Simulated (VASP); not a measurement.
SrSnP:

```xyz
6
Lattice="4.3812 0.0000 0.0000 0.0000 4.3812 0.0000 0.0000 0.0000 8.9822" Properties=species:S:1:pos:R:3 pbc="T T T"
Sr    0.0000    2.1906    5.9953
Sr    2.1906    0.0000    2.9869
Sn    2.1906    0.0000    8.5095
Sn    0.0000    2.1906    0.4727
P     0.0000    2.1906    2.9287
P     2.1906    0.0000    6.0535
```

The cell is a database's computed one.

| Item | Value |
| --- | --- |
| Program | VASP 6.6.1 |
| Task | relaxation of cell and atoms |
| Functional | PBEsol |
| Potentials or basis | VASP PAW PBE potentials, release 64 (Sr_sv, Sn_d, P) |
| Cutoff | 600 eV |
| k mesh | 8 × 8 × 4 |
| Occupations | gaussian, width 0.03 eV |
| Spin | no spin polarisation |

At the start: pressure -1.4 GPa; volume 28.74 Å³/atom.

**Question.** How do energy, volume and symmetry change on relaxing?

**Answer.** Over 13 steps the energy falls by 5.3 meV/atom and the volume is 27.72 Å³/atom (-3.5 %); space group P4/nmm (No. 129, to 0.05 Å).

The path:
```tsv
step	energy change (eV)	largest force (eV/Å)	pressure (GPa)	volume (Å³)
1	0.0000	0.1338	-1.41	172.41
2	-0.0296	0.1512	0.19	166.18
3	-0.0296	0.1507	0.06	166.47
4	-0.0297	0.1506	0.13	166.35
5	-0.0307	0.0563	-0.03	166.38
6	-0.0310	0.0341	0.02	166.37
7	-0.0313	0.0214	-0.01	166.47
8	-0.0314	0.0175	-0.04	166.54
9	-0.0315	0.0137	0.00	166.40
10	-0.0315	0.0153	0.04	166.31
11	-0.0315	0.0149	0.01	166.34
12	-0.0315	0.0152	0.03	166.33
13	-0.0315	0.0072	0.02	166.32
```

Final structure:
```
Sr Sn P
1.0
     4.32338    0.00000    0.00000
     0.00000    4.32338    0.00000
     0.00000    0.00000    8.89823
Sr Sn P
2 2 2
Direct
  0.00000 0.50000 0.66723
  0.50000 0.00000 0.33277
  0.50000 0.00000 0.94816
  0.00000 0.50000 0.05184
  0.00000 0.50000 0.32810
  0.50000 0.00000 0.67190
```

Caveat: the PAW data sets were made with another functional, which shifts forces and pressure a little.

Run time: the PBEsol cell relaxation behind this (6 atoms in its input) took 15 min (wall time) on 2 MPI ranks of Intel Xeon Platinum 8488C (Sapphire Rapids). The command was `mpirun -np 2 vasp_std > vasp.out`. The host was shared with other jobs.
